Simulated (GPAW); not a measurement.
Crystal: TiPd.

```
Pd Ti
1.0
     3.18000    0.00000    0.00000
     0.00000    3.18000    0.00000
     0.00000    0.00000    3.18000
Pd Ti
1 1
Direct
  0.00000 0.00000 0.00000
  0.50000 0.50000 0.50000
```

Base run:

- Program: GPAW 26.7.0
- Functional: LDA
- Potentials or basis: the program's PAW data sets (release 1.2.1) made for this functional
- Cutoff: 600 eV
- Basis: pw
- k mesh: 8 × 8 × 8
- Occupations: fermi-dirac, width 0.05 eV
- Spin: no spin polarisation

Its results: pressure -11.6 GPa.

**Question.** The run is repeated on the same cell with these changes: functional from LDA to PBEsol; potentials or basis from the program's PAW data sets (release 1.2.1) made for this functional to PAW data sets generated in the run's folder for this functional. What comes out?

**Answer.** Pressure -6.8 GPa.

Not every run made on this cell is shown here.

Wall times with 2 atoms in the input: LDA band structure, 49 s; PBEsol band structure, 56 s. They ran on one thread of Intel Xeon Platinum 8259CL (Skylake/Cascade Lake). Each time covers all that its run computed. The hosts were shared, so the times are rough.
